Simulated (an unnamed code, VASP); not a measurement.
**MgB2: VASP and the unnamed code over several settings**

```
CELL_PARAMETERS angstrom
3.06429 0.00000 0.00000
-1.53215 2.65376 0.00000
0.00000 0.00000 3.49935
ATOMIC_POSITIONS crystal
Mg 0.00000 0.00000 0.00000
B 0.66667 0.33333 0.50000
B 0.33333 0.66667 0.50000
```

Change from the starting cell: volume scaled by 0.98.

Single points on this cell with VASP 6.6.1 and the unnamed code. Each row is one pair of runs. Alike in all rows: spin: off; k mesh: 10 × 10 × 8; smearing: fermi-dirac, width 0.05 eV; VASP's potentials, cutoff: VASP PAW PBE potentials, release 64 (Mg, B), 520 eV.

```tsv
level	unnamed code's potentials, cutoff	gap on the k mesh at the Fermi level (eV), VASP	gap on the k mesh at the Fermi level (eV), the unnamed code	pressure (GPa), VASP	pressure (GPa), the unnamed code	largest component of the traceless stress (GPa), VASP	largest component of the traceless stress (GPa), the unnamed code
PBE	unnamed-code PAW, 420 eV	none	none	2.0	2.2	0.91	0.79
PBE	PseudoDojo stringent (PBE files), 1143 eV	none	none	2.0	2.2	0.91	0.68
PBEsol	unnamed-code PAW, 420 eV	none	none	0.0	0.0	1.06	0.92
```

Pressure (GPa): the two programs differ by at most 0.25; largest component of the traceless stress (GPa): the two programs differ by at most 0.232.

A gap of «none» marks a metal or a gap that the smearing closes.

Caveats: the PAW data sets were made with another functional, which shifts forces and pressure a little (VASP); the PAW data sets come from PBE, with cores solved anew for the run's functional, which leaves a small shift of forces and pressure (unnamed code).

Wall times: PBE single point in the unnamed code (2 runs), 1.1 s each on 1 to 2 threads; PBEsol single point in the unnamed code, 1.7 s on one thread. They ran on various Intel Xeon processors. The times give a sense of scale, and aren't a controlled comparison. The hosts were shared, so the times are rough. The unnamed code was a development build.
